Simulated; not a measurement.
The elements of this relaxed trial crystal are hidden behind letters.

```
lattice vectors (Å)
   5.1584    0.0000    0.0000
   2.2170    5.0568    0.0000
   1.9394   -0.7911    5.4940
fractional positions
X 0.9040 0.1465 0.0035
X 0.2360 0.7107 0.4292
Z 0.5044 0.1158 0.5567
Z 0.6257 0.7599 0.8709
Z 0.9142 0.3242 0.5030
Q 0.8239 0.6778 0.2243
Q 0.3102 0.5092 0.9064
```

Level of theory: DFT PBE, scalar-relativistic, plane waves, PAW. The final run on the 7-atom cell used 420 eV, a Γ-centred 8×6×6 mesh, 0.10 eV smearing and no spin polarisation.

* Space group: P1 (No. 1)
* Conventional cell: a = 5.158 Å, b = 5.521 Å, c = 5.880 Å, α = 89.5°, β = 70.7°, γ = 66.3°
* Volume per atom: 20.47 Å³
* Density: 3.65 g/cm³
* Energy over the elements: −0.35 eV/atom
* Gap on the 8×6×6 mesh of the 7-atom cell: 0 eV (a metal)

Energies are uncorrected and count from the elements' standard states at the same level.

**Question.** X is a d-block element of period 5, Z is a p-block element of period 3 and Q is a p-block element of period 3. Which elements are they?

**Answer.** X = Y, Z = Al, Q = Si, so the formula is Y2Al3Si2. Density times volume gives a mean mass of 3.65 × 20.47/1.6605 = 45.0 u per atom, and this set has 45.0 u. Among the elements that the hints allow, noble gases aside, only these give it. Y on its first site is surrounded by 5 Si at 3.00–3.36 Å, 7 Al at 3.08–3.31 Å, 3 Y at 3.63–3.79 Å and 1 Al at 3.88 Å; Al on its first site is surrounded by 2 Si at 2.63–2.67 Å, 2 Al at 2.72 Å, 1 Al at 2.92 Å, 5 Y at 3.20–3.35 Å and 1 Y at 3.88 Å; around Si on its first site lie 1 Si at 2.39 Å, 3 Al at 2.54–2.67 Å, 2 Y at 2.80–2.83 Å and 2 Y at 3.00–3.03 Å; 4 more sites not described.

The cell is a metal run without spin; a magnetic state may lie lower. A later test with randomly moved atoms came back to the same energy, though modes that don't fit the test's cell weren't probed. Another cell of the same search, in P4/mmm, lies 76 meV/atom lower, so this cell isn't the stable form at this level. A measured cell (COD), relaxed alike (C2/m), lies 137 meV/atom below the lowest cell that the search refined.

Time and hardware: 5 of the runs behind this (inputs of 7 atoms; 1 unconverged or failed) lasted 49 s to 3.4 min of wall time each (median 2.9 min), on one thread of Intel Xeon at 2.7 GHz. Launch command: `dft run input.yaml --threads 1 --pin off --max-ram 2560MiB --backend cpu --events-out ev --progress --plain --runs-dir out`. The hosts were shared, and the program was a development build.
